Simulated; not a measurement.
**Two runs on MgRh**

The cell is COD entry 1539836, as deposited and not checked against the literature; nothing was relaxed. The listed cell was then made from it by scaling, straining or moving an atom.

First run: DFT, PBE, all-electron LAPW, scalar-relativistic.

Command: `dft run input.yaml --threads 1 --pin off --max-ram 2048MiB --backend cpu --events-out ev --progress --plain --runs-dir out` The run took 20 s on 1 thread of Intel(R) Xeon(R) 6975P-C (Granite Rapids), on a shared host, peak memory 0.72 GiB.

```yaml
crystal:
  lattice:
    - [3.068208, 0.0, 0.0]
    - [0.0, 3.068208, 0.0]
    - [0.0, 0.0, 3.0992]
  atoms:
    - { symbol: Mg, position: [0.0, 0.0, 0.0] }
    - { symbol: Rh, position: [0.5, 0.5, 0.5] }
kpoints:
  mp_grid: { grid: [13, 13, 13] }
scf:
  occupations: { method: fermi_dirac, width: 0.05 }
hamiltonian:
  xc: pbe
  pseudopotentials: { kind: all_electron, lapw: { basis_error: 0.00025 } }
output:
  forces: true
  stress: true
  eigenvalues: true
```

Result: converged; pressure 5.38 GPa; 7 SCF iterations.

Spin polarisation is left out, and whether a magnetic state lies lower isn't shown here.

A second run of a changed input logged this at its end:

```
Error: inconsistent input (scf.n_extra_bands, scf.occupations.method): n_bands = 19 leaves no empty band above the 19 bands per channel that the deck's 37 electrons occupy, and the occupations search for the Fermi level (a smearing at a finite width, or tetrahedra): a level found among occupied bands alone can fill a metal as an insulator; raise scf.n_extra_bands until at least 20 bands are solved (omitted, it auto-derives to 24) (see scf.n_extra_bands in the input reference)
```

Q: What was wrong with the input?

A: Too few bands, by this change (others could give a like log):
```diff
@@ -10,5 +10,7 @@
   mp_grid: { grid: [13, 13, 13] }
 scf:
-  occupations: { method: fermi_dirac, width: 0.05 }
+  occupations: { method: fermi_dirac, width: 0.3 }
+  n_extra_bands: 0
+  max_iter: 100
 hamiltonian:
   xc: pbe
```
